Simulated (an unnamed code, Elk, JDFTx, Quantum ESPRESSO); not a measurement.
LiF: programs and potentials compared

```
F Li
1.0
     0.00000    2.01400    2.01400
     2.01400    0.00000    2.01400
     2.01400    2.01400    0.00000
F Li
1 1
Cartesian
  2.0140 2.0140 2.0140
  0.0000 0.0000 0.0000
```

Alike in all runs: task band structure; functional PBE; k mesh 11 × 11 × 11; occupations fermi-dirac, width 0.05 eV; no spin polarisation; no spin-orbit coupling. Pressure is positive in compression and, in plane waves, holds the error of the finite cutoff. Gaps are the smaller of the mesh's and the band path's.

```csv
program and potentials,plane-wave cutoff (eV),notes,band gap (eV),pressure (GPa)
"Elk, all-electron APW+lo",-,-,9.07,-
"Quantum ESPRESSO, PseudoDojo 0.4.1 SR PBE standard",1143,-,?,?
"JDFTx, PseudoDojo-SR-PBE-0.5-standard",1143,-,9.11,-
"unnamed code, all-electron LAPW, scalar-relativistic",-,-,9.07,2.02
```

Estimate from the other rows what the run with Quantum ESPRESSO, PseudoDojo 0.4.1 SR PBE standard gave.

Band gap 9.11 eV; pressure 1.75 GPa. The other rows, which needn't bracket it: band gap 9.07 to 9.11; pressure 2.02.

Hardware: 4 runs behind this (inputs of 2 atoms), on 1 to 4 threads of various AMD EPYC, Arm Neoverse and Intel Xeon processors. The unnamed code was a development build. The version of Quantum ESPRESSO was 7.5.
